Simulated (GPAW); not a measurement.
**HgS: single point with PBE**

Crystal: HgS.

```xyz
2
Lattice="0.0000 2.7908 2.7908 2.7908 0.0000 2.7908 2.7908 2.7908 0.0000" Properties=species:S:1:pos:R:3 pbc="T T T"
Hg    0.0000    0.0000    0.0000
S     2.7908    2.7908    2.7908
```

Measurements of this composition are mostly on another form, of space group No. 152.

- Program: GPAW 26.7.0
- Task: single point
- Functional: PBE
- Potentials or basis: GPAW PAW data sets (gpaw-data 1.2.1)
- Cutoff: 600 eV
- Basis: pw
- k mesh: 8 × 8 × 8
- Occupations: fermi-dirac, width 0.05 eV
- Spin: no spin polarisation

| Item | Value |
| --- | --- |
| Pressure | -0.2 GPa |
| Band gap on the k mesh | none (metal or under the smearing width) |

Levels at points of the mesh, in eV from the Fermi level:
```
           k point  band 10  band 11  band 12  band 13  band 14
(0.00, 0.00, 0.00)    -1.23    -1.23    -1.23    -0.76     9.53
(0.50, 0.50, 0.00)    -4.31    -2.44    -2.44    -1.47     6.69
(0.50, 0.50, 0.50)    -4.84     0.11     0.11     3.18     4.87
```

Wall time 14 s on 1 thread of Intel(R) Xeon(R) CPU @ 2.60GHz (Ice Lake) (shared host), peak memory 0.16 GiB.

The run has no spin-orbit coupling, so splittings on Hg are missing.
